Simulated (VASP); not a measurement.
# HfS (P-6m2) in VASP: further runs

The runs below take HfS through relaxation of cell and atoms, relaxation of the atoms, with optB86b-vdW+U, BEEF-vdW.

Everything below comes from runs of VASP 6.6.1. Logs are shortened: lines on timing, memory, paths and dates and some standing lists are left out, and cuts for length are marked.

## Step 1: The undisturbed crystal

The structure is hexagonal, space group P-6m2 (No. 187). Conventional cell: a = 3.385 Å, b = 3.385 Å, c = 3.429 Å, α = 90.00°, β = 90.00°, γ = 120.00°. Hf (site symmetry -6m2) is surrounded by 6 S at 2.60 Å. Around S (site symmetry -6m2) lie 6 Hf at 2.60 Å.

The cell comes from a database or a generator and needn't be the stable form of this composition.

## Step 2: Relaxation of cell and atoms, optB86b-vdW+U (atoms moved at random, drawn with an rms of 0.1 Å)

The input, run.py:

```python
from ase.calculators.vasp import Vasp
from ase.filters import FrechetCellFilter
from ase.io import read
from ase.optimize import BFGSLineSearch

atoms = read('HfS.cif')
calc = Vasp(
    directory='calc',
    xc='optb86b-vdw',
    pp='PBE',
    setups='recommended',
    prec='Accurate',
    encut=600,
    ediff=1e-06,
    ismear=-4,
    sigma=0.3,
    lreal=False,
    lasph=True,
    nelm=60,
    algo='Normal',
    isif=2,
    lwave=False,
    lcharg=False,
    lmaxmix=4,
    ldautype=2,
    ldauprint=1,
    ldau_luj={'Hf': {'L': 2, 'U': 3.5, 'J': 0}},
    kpts=[9, 9, 8],
    gamma=True,
)
atoms.calc = calc
opt = BFGSLineSearch(FrechetCellFilter(atoms), trajectory='relax.traj')
converged = opt.run(fmax=0.005, steps=40)
print('converged:', converged)

print('energy (eV):', atoms.get_potential_energy())
print('free energy (eV):', atoms.get_potential_energy(force_consistent=True))
print('forces (eV/A):')
print(atoms.get_forces())
print('stress (eV/A^3, Voigt):', atoms.get_stress())
print('Fermi level (eV):', calc.get_fermi_level())
print('cell (A, degrees):', atoms.cell.cellpar())
print('volume (A^3):', atoms.get_volume())
print('scaled positions:')
print(atoms.get_scaled_positions())
```

The input, HfS.cif:

```cif
data_HfS
_cell_length_a 3.38519600
_cell_length_b 3.38519600
_cell_length_c 3.42923596
_cell_angle_alpha 90.00000000
_cell_angle_beta 90.00000000
_cell_angle_gamma 120.00000000
_space_group_name_H-M_alt 'P1'
_space_group_name_Hall 'P 1'
_space_group_IT_number 1
loop_
_space_group_symop_operation_xyz
'x,y,z'
loop_
_atom_site_label
_atom_site_type_symbol
_atom_site_symmetry_multiplicity
_atom_site_Wyckoff_symbol
_atom_site_fract_x
_atom_site_fract_y
_atom_site_fract_z
_atom_site_occupancy
Hf1 Hf 1 a -0.0119880000 -0.0188290000 -0.0038840000 1
S1 S 1 a 0.6874340000 0.3796210000 0.5035660000 1
```

Potentials or basis: VASP PAW PBE potentials, release 64 (Hf_pv, S).

Launch:

```
> python run.py
```

The program printed:

```text
<dir> UserWarning: vdW has been enabled, however no location for the vdw_kernel.bindat file has been specified. Set ASE_VASP_VDW environment variable to copy the vdW kernel.
  warnings.warn(
                Step[ FC]     Time          Energy          fmax
BFGSLineSearch:    0[  0] --:--:--      -10.864836       2.3597
BFGSLineSearch:    1[  2] --:--:--      -11.121829       0.3581
BFGSLineSearch:    2[  4] --:--:--      -11.127409       0.1477
BFGSLineSearch:    3[  5] --:--:--      -11.128949       0.0292
BFGSLineSearch:    4[  6] --:--:--      -11.129021       0.0070
BFGSLineSearch:    5[  7] --:--:--      -11.129026       0.0031
converged: True
energy (eV): -11.12902561
free energy (eV): -11.12902561
forces (eV/A):
[[-0.0001833   0.00039905 -0.00297105]
 [ 0.0001833  -0.00039905  0.00297105]]
stress (eV/A^3, Voigt): [-5.47862257e-05  5.04266190e-05 -5.34260386e-05 -3.26910462e-05
 -2.13110088e-07 -2.98077000e-06]
Fermi level (eV): 8.20540244
cell (A, degrees): [  3.41220214   3.42105241   3.52957364  90.00193757  90.00000998
 119.91702149]
volume (A^3): 35.7116473528814
scaled positions:
[[0.00423744 0.01342574 0.9998866 ]
 [0.67120856 0.34736626 0.4997954 ]]
```

OUTCAR:

```text
ENCUT = 600.000000
   EDIFF = 1.00e-06
   GGA = MK
   PREC = Accurate
   ISIF = 2
   ISMEAR = -4
   NELM = 60
   LASPH = .TRUE.
   LREAL = .FALSE.

 ion  position               nearest neighbor table
   1  0.004  0.013  1.000-   2 2.65   2 2.65   2 2.65   2 2.65   2 2.65   2 2.65
   2  0.671  0.347  0.500-   1 2.65   1 2.65   1 2.65   1 2.65   1 2.65   1 2.65

  LATTYP: Found a base centered monoclinic cell.
 ALAT       =    17.4388761890
 B/A-ratio  =     0.3400669200
 C/A-ratio  =     0.2815134808
 COS(beta)  =    -0.9900556499

  Lattice vectors:

 A1 = (   5.1182377488,   2.9651429894,  -7.0592362646)
 A2 = (   5.1183686265,  -2.9652419201,  -7.0590601143)
 A3 = (  -3.4122021286,   0.0000440517,   3.5295742460)

Analysis of symmetry for initial positions (statically):
=====================================================================
 Subroutine PRICEL returns:
 Original cell was already a primitive cell.

 Routine SETGRP: Setting up the symmetry group for a
 base centered monoclinic supercell.

 Subroutine GETGRP returns: Found  1 space group operations
 (whereof  1 operations were pure point group operations)
 out of a pool of  4 trial point group operations.

The static configuration has the point symmetry C_1 .

Analysis of symmetry for dynamics (positions and initial velocities):
=====================================================================
 Subroutine PRICEL returns:
 Original cell was already a primitive cell.

 Routine SETGRP: Setting up the symmetry group for a
 base centered monoclinic supercell.

 Subroutine GETGRP returns: Found  1 space group operations
 (whereof  1 operations were pure point group operations)
 out of a pool of  4 trial point group operations.

The dynamic configuration has the point symmetry C_1 .

 Subroutine INISYM returns: Found  1 space group operations
 (whereof  1 operations are pure point group operations),
 and found     1 'primitive' translations

----------------------------------------------------------------------------------------

                                     Primitive cell

  volume of cell :      35.7116

  direct lattice vectors                    reciprocal lattice vectors
     3.412202139 -0.000077276 -0.000000605     0.293069692  0.168629587  0.000001586
    -1.706166508  2.965231093 -0.000087773     0.000007638  0.337246238  0.000003175
     0.000000011 -0.000033224  3.529573641     0.000000050  0.000008415  0.283320339

  length of vectors
     3.412202140  3.421052411  3.529573641     0.338120958  0.337246238  0.283320339

  position of ions in fractional coordinates (direct lattice)
     0.004237439  0.013425742  0.999886597
     0.671208561  0.347366258  0.499795403

  ion indices of the primitive-cell ions
   primitive index   ion index
                 1           1
                 2           2

----------------------------------------------------------------------------------------

[... 103 lines left out ...]
   IVDW_NL    =     1    kernel type
   BPARAM     = 6.3000
   IVDW    =     0    specifies the selected vdW correction
   LEPSILON=     F    determine dielectric tensor
   LRPA    =     F    only Hartree local field effects (RPA)
 non-spin polarized calculation
 Fermi weights with tetrahedron method witout Bloechl corrections
  energy-cutoff  :      600.00
  volume of cell :       35.71
 maximum number of plane-waves:      1208
   NGX = 13   NGY = 13   NGZ = 15

atom =   1  type =  1  l = 2

 onsite density matrix

spin component  1

  0.1674  0.0000 -0.0000  0.0000 -0.0000
  0.0000  0.1186  0.0000  0.0000  0.0000
 -0.0000  0.0000  0.1873  0.0000 -0.0003
  0.0000  0.0000  0.0000  0.1185 -0.0000
 -0.0000  0.0000 -0.0003 -0.0000  0.1716

spin component  2

  0.1674  0.0000 -0.0000  0.0000 -0.0000
  0.0000  0.1186  0.0000  0.0000  0.0000
 -0.0000  0.0000  0.1873  0.0000 -0.0003
  0.0000  0.0000  0.0000  0.1185 -0.0000
 -0.0000  0.0000 -0.0003 -0.0000  0.1716

 occupancies and eigenvectors

  o =  0.1185  v = -0.0009 -0.0098 -0.0000  1.0000  0.0000  0.0000  0.0000  0.0000  0.0000  0.0000      0.0000  0.0000  0.0000  0.0000  0.0000  0.0000  0.0000  0.0000  0.0000  0.0000
  o =  0.1185  v =  0.0000  0.0000  0.0000  0.0000  0.0000 -0.0009 -0.0098 -0.0000  1.0000  0.0000      0.0000  0.0000  0.0000  0.0000  0.0000  0.0000  0.0000  0.0000  0.0000  0.0000
  o =  0.1186  v = -0.0000  1.0000 -0.0001  0.0098 -0.0006  0.0000  0.0000  0.0000  0.0000  0.0000      0.0000  0.0000  0.0000  0.0000  0.0000  0.0000  0.0000  0.0000  0.0000  0.0000
  o =  0.1186  v =  0.0000  0.0000  0.0000  0.0000  0.0000 -0.0000  1.0000 -0.0001  0.0098 -0.0006      0.0000  0.0000  0.0000  0.0000  0.0000  0.0000  0.0000  0.0000  0.0000  0.0000
  o =  0.1674  v =  0.0000  0.0000  0.0000  0.0000  0.0000 -1.0000 -0.0000 -0.0003 -0.0009 -0.0063      0.0000  0.0000  0.0000  0.0000  0.0000  0.0000  0.0000  0.0000  0.0000  0.0000
  o =  0.1674  v = -1.0000 -0.0000 -0.0003 -0.0009 -0.0063  0.0000  0.0000  0.0000  0.0000  0.0000      0.0000  0.0000  0.0000  0.0000  0.0000  0.0000  0.0000  0.0000  0.0000  0.0000
  o =  0.1716  v =  0.0000  0.0000  0.0000  0.0000  0.0000  0.0063 -0.0006 -0.0202  0.0000 -0.9998      0.0000  0.0000  0.0000  0.0000  0.0000  0.0000  0.0000  0.0000  0.0000  0.0000
  o =  0.1716  v =  0.0063 -0.0006 -0.0202  0.0000 -0.9998  0.0000  0.0000  0.0000  0.0000  0.0000      0.0000  0.0000  0.0000  0.0000  0.0000  0.0000  0.0000  0.0000  0.0000  0.0000
  o =  0.1873  v =  0.0001 -0.0001 -0.9998 -0.0000  0.0202  0.0000  0.0000  0.0000  0.0000  0.0000      0.0000  0.0000  0.0000  0.0000  0.0000  0.0000  0.0000  0.0000  0.0000  0.0000
  o =  0.1873  v =  0.0000  0.0000  0.0000  0.0000  0.0000  0.0001 -0.0001 -0.9998 -0.0000  0.0202      0.0000  0.0000  0.0000  0.0000  0.0000  0.0000  0.0000  0.0000  0.0000  0.0000

 number of electron      15.9999999 magnetization

 Free energy of the ion-electron system (eV)
  ---------------------------------------------------
  ext. energy  EPLUGINS =         0.00000000
  ---------------------------------------------------
  free energy    TOTEN  =       -11.12902561 eV

  energy without entropy =      -11.12902561  energy(sigma->0) =      -11.12902561

 E-fermi :   8.2054     XC(G=0): -11.4454

 val. band max:        8.2055896535   @ k =  -0.0000  -0.0000   0.3750
 cond. band min:       8.2063215758   @ k =  -0.0000   0.0000   0.5000
 fundamental gap:      0.0007319222
 Fermi energy:         8.2054024378

 k-point     1 :       0.0000    0.0000    0.0000
  band No.  band energies     occupation
      1     -24.5102      2.00000
      2     -24.2341      2.00000
      3     -24.2293      2.00000
      4      -8.3228      2.00000
      5       3.7140      2.00000
      6       4.0171      2.00000
      7       4.0470      2.00000
      8       4.8776      2.00000
      9       8.9676      0.00000
     10      10.6770      0.00000
     11      10.7403      0.00000
     12      10.7852      0.00000
[... 331 lines left out ...]
 k-point    24 :       0.0000    0.3333   -0.0000
  band No.  band energies     occupation
      1     -24.4763      2.00000
      2     -24.4735      2.00000
      3     -24.2836      2.00000
      4      -7.1779      2.00000
      5       0.6651      2.00000
      6       3.0267      2.00000
      7       4.0933      2.00000
      8       5.8684      2.00000
      9       9.1854      0.00000
     10       9.9858      0.00000
     11      11.3667      0.00000
     12      11.6120      0.00000

 [... further k-points ...]

------------------------ aborting loop because EDIFF is reached ----------------------------------------

  FORCE on cell =-STRESS in cart. coord.  units (eV):
  Direction    XX          YY          ZZ          XY          YZ          ZX
  --------------------------------------------------------------------------------------
  -------------------------------------------------------------------------------------
  Total        0.0019565     -0.0018008      0.0019079      0.0001064      0.0011675      0.0000076
  in kB        0.0877772     -0.0807924      0.0855979      0.0047747      0.0523795      0.0003414
  external PRESSURE =       0.0308609 kB  Pullay stress =       0.0000000 kB

 VOLUME and BASIS-vectors are now :
 -----------------------------------------------------------------------------
  energy-cutoff  :      600.00
  volume of cell :       35.71
      direct lattice vectors                 reciprocal lattice vectors
     3.412202139 -0.000077276 -0.000000605     0.293069692  0.168629587  0.000001586
    -1.706166508  2.965231093 -0.000087773     0.000007638  0.337246238  0.000003175
     0.000000011 -0.000033224  3.529573641     0.000000050  0.000008415  0.283320339

 POSITION                                       TOTAL-FORCE (eV/Angst)
 -----------------------------------------------------------------------------------
     -0.00845      0.03978      3.52917        -0.000183      0.000399     -0.002971
      1.69763      1.02995      1.76403         0.000183     -0.000399      0.002971
 -----------------------------------------------------------------------------------
    total drift:                               -0.000035     -0.000017     -0.000005

  FREE ENERGIE OF THE ION-ELECTRON SYSTEM (eV)
  ---------------------------------------------------
  free  energy   TOTEN  =       -11.1290256051 eV

  energy  without entropy=      -11.1290256051  energy(sigma->0) =      -11.12902561

Total vdW correction in eV:      1.9187469
```

INCAR:

```text
AGGAC = 0.000000
ENCUT = 600.000000
PARAM1 = 0.123400
PARAM2 = 1.000000
SIGMA = 0.300000
EDIFF = 1.00e-06
ALGO = Normal
GGA = MK
PREC = Accurate
ISIF = 2
ISMEAR = -4
LDAUPRINT = 1
LDAUTYPE = 2
LMAXMIX = 4
NELM = 60
LASPH = .TRUE.
LCHARG = .FALSE.
LUSE_VDW = .TRUE.
LWAVE = .FALSE.
LREAL = .FALSE.
LDAU = .TRUE.
LDAUL = 2 -1
LDAUU = 3.500 0.000
LDAUJ = 0.000 0.000
```

Wall time 18 min (1 thread of AMD EPYC 9R45 (Zen 5), shared host); peak memory 0.45 GiB.

Results:

```
Free energy                            : -11.1290 eV
Relaxed volume                         : 17.86 Å³/atom
Relaxed cell                           : a = 3.412 Å, b = 3.421 Å, c = 3.530 Å, α = 90.00°, β = 90.00°, γ = 119.92°
Space group after relaxing (to 0.05 Å) : P-6m2 (No. 187)
Energy gained by relaxing              : 132.1 meV/atom
Ionic steps                            : 6
Pressure after relaxing                : 0.0 GPa
Largest force after relaxing           : 0.003 eV/Å
Band gap on the k mesh                 : 0.00 eV, indirect (least direct gap 0.05 eV)
```

Forces on the atoms (eV/Å):
```
Hf   0.000  0.000 -0.003
S    0.000  0.000  0.003
```

Step by step:
| step | energy change (eV) | largest force (eV/Å) | pressure (GPa) | volume (Å³) |
| --- | --- | --- | --- | --- |
| 1 | 0.0000 | 2.3597 | 10.64 | 34.03 |
| 2 | -0.2570 | 0.1332 | -1.62 | 36.13 |
| 3 | -0.2626 | 0.0245 | 0.45 | 35.61 |
| 4 | -0.2641 | 0.0115 | -0.10 | 35.74 |
| 5 | -0.2642 | 0.0050 | 0.01 | 35.71 |
| 6 | -0.2642 | 0.0030 | 0.00 | 35.71 |

Final structure:
```cif
data_structure
_symmetry_space_group_name_H-M 'P 1'
_symmetry_Int_Tables_number 1
_cell_length_a 3.4122
_cell_length_b 3.4211
_cell_length_c 3.5296
_cell_angle_alpha 90.002
_cell_angle_beta 90.000
_cell_angle_gamma 119.917
_cell_volume 35.71
loop_
_atom_site_label
_atom_site_type_symbol
_atom_site_fract_x
_atom_site_fract_y
_atom_site_fract_z
_atom_site_occupancy
Hf1 Hf 0.00424 0.01343 0.99989 1
S1 S 0.67121 0.34737 0.49980 1
```

Levels at points of the mesh, in eV from the valence-band top:
```
           k point  band 5  band 6  band 7  band 8  band 9  band 10  band 11  band 12
(0.00, 0.00, 0.00)   -4.49   -4.19   -4.16   -3.33    0.76     2.47     2.53     2.58
(0.00, 0.00, 0.50)   -9.20   -3.78   -3.75   -0.05    0.00     1.59     1.96     1.97
```

Eigenvalues of the final occupation matrices:
| site | spin | trace | eigenvalues |
| --- | --- | --- | --- |
| site 1 d | 1 | 0.76 | 0.12 0.12 0.17 0.17 0.19 |
| site 1 d | 2 | 0.76 | 0.12 0.12 0.17 0.17 0.19 |

Caveat: the PAW data sets were made with another functional, which shifts forces and pressure a little; spin-orbit coupling is left out, which moves the levels of the heavy elements; an odd mesh through Γ misses points on the zone boundary, where band edges often lie.

## Step 3: Relaxation of the atoms, BEEF-vdW, non-collinear spin, ferromagnetic start (atoms moved at random, drawn with an rms of 0.02 Å)

The input, INCAR:

```
PREC = Accurate
ENCUT = 600
EDIFF = 1E-6
ISMEAR = -1
SIGMA = 0.02
LREAL = False
LASPH = True
NELM = 100
ALGO = Normal
ISIF = 2
LWAVE = False
LCHARG = False
LNONCOLLINEAR = True
MAGMOM = 0.5 0 0 0 0 0
LORBIT = 11
LMAXMIX = 4
GGA = BF
LUSE_VDW = True
ZAB_VDW = -1.8867
IBRION = 2
NSW = 40
EDIFFG = -0.005
```

The input, KPOINTS:

```
Automatic mesh
0
Gamma
  7 7 6
```

The input, POSCAR:

```
HfS
1.0
    3.3851959966      0.0000000000      0.0000000000
   -1.6925979983      2.9316657298      0.0000000000
    0.0000000000      0.0000000000      3.4292359600
Hf S
1 1
Direct
    0.0043450000      0.0043340000      0.0009020000
    0.6722940000      0.3332250000      0.4990690000
```

Potentials or basis: VASP PAW PBE potentials, release 64 (Hf_sv_GW, S_GW).

Launch:

```
> cat potpaw_PBE.64/Hf_sv_GW/POTCAR potpaw_PBE.64/S_GW/POTCAR > POTCAR
> mpirun -np 1 vasp_ncl > vasp.out
```

Run time: 14 min. Hardware: 1 thread of AMD EPYC 9R45 (Zen 5), shared host; peak memory 0.8 GiB.

Results (log left out):

| Quantity | Value |
| --- | --- |
| Free energy | -14.4759 eV |
| Energy gained by relaxing | 0.9 meV/atom |
| Ionic steps | 4 |
| Pressure after relaxing | 2.9 GPa |
| Band gap on the k mesh | none (metal or under the smearing width) |
| Net moment | 0.00 μB per cell |
| Valence electrons inside the program's atomic spheres | Hf 11.16; S 3.83 |

Forces in eV/Å, atoms in the order of the input:
```
Hf   0.000  0.000 -0.003
S    0.000  0.000  0.003
```

Stress tensor (GPa, compression positive):
```
2.64 0.00 0.00
0.00 2.64 0.00
0.00 0.00 3.34
```

The path:
| step | energy change (eV) | largest force (eV/Å) | pressure (GPa) |
| --- | --- | --- | --- |
| 1 | 0.0000 | 0.1848 | 2.86 |
| 2 | -0.0017 | 0.0121 | 2.87 |
| 3 | -0.0017 | 0.0107 | 2.87 |
| 4 | -0.0017 | 0.0029 | 2.87 |

Final structure:
```
CELL_PARAMETERS angstrom
3.38520 0.00000 0.00000
-1.69260 2.93167 0.00000
0.00000 0.00000 3.42924
ATOMIC_POSITIONS crystal
Hf 0.00498 0.00211 0.00003
S 0.67165 0.33544 0.49994
```

Levels at points of the mesh, in eV from the Fermi level:
```
           k point  band 14  band 15  band 16  band 17  band 18  band 19  band 20  band 21  band 22  band 23
(0.00, 0.00, 0.00)    -4.17    -3.98    -3.98    -3.17    -3.17     1.51     1.51     2.49     2.49     2.49
(0.00, 0.00, 0.50)    -3.74    -3.74    -3.74    -0.08    -0.08    -0.08    -0.08     1.98     1.98     1.98
```

Moments on the atoms (μB; x, y, z):
```
Hf  0.00 0.00 0.00
S   0.00 0.00 0.00
```

Caveat: the PAW data sets were made with another functional, which shifts forces and pressure a little. The run has no spin-orbit coupling, so splittings on Hf are missing.

## Step 4: For comparison

An earlier run on the cell as given: functional PBE; potentials or basis VASP PAW PBE potentials, release 64 (Hf_pv, S); cutoff 520 eV; k mesh 9 × 9 × 8; occupations fermi-dirac, width 0.05 eV; no spin polarisation.

* Pressure: 1.5 GPa
* Band gap on the k mesh: none (metal or under the smearing width)

## Step 5: Overview

```csv
task,level,potentials or basis,spin,U,cell,k mesh,cutoff (eV),smearing,optimiser,other keys,gap on the mesh (eV),pressure (GPa)
relaxation of cell and atoms,optB86b-vdW+U,"VASP PAW PBE potentials, release 64 (Hf_pv, S)",off,Hf d U = 3.5 eV,"relaxed from: atoms moved at random, drawn with an rms of 0.1 Å",9 × 9 × 8,600,"tetrahedron, uncorrected 0.3 eV",BFGSLineSearch,ISMEAR = -4; SIGMA = 0.3,0.00,0.0
relaxation of the atoms,BEEF-vdW,"VASP PAW PBE potentials, release 64 (Hf_sv_GW, S_GW)","non-collinear, ferromagnetic start",-,"atoms relaxed from: atoms moved at random, drawn with an rms of 0.02 Å",7 × 7 × 6,600,fermi-dirac 0.02 eV,-,-,none,2.9
single point,PBE,"VASP PAW PBE potentials, release 64 (Hf_pv, S)",off,-,as given,9 × 9 × 8,520,fermi-dirac 0.05 eV,-,-,none,1.5
```

Caveats: the PAW data sets were made with another functional, which shifts forces and pressure a little (some runs); spin-orbit coupling is left out, which moves the levels of the heavy elements (some runs); an odd mesh through Γ misses points on the zone boundary, where band edges often lie (some runs).

Total energies depend on the potentials used, so only differences within one code and one set of settings carry meaning.
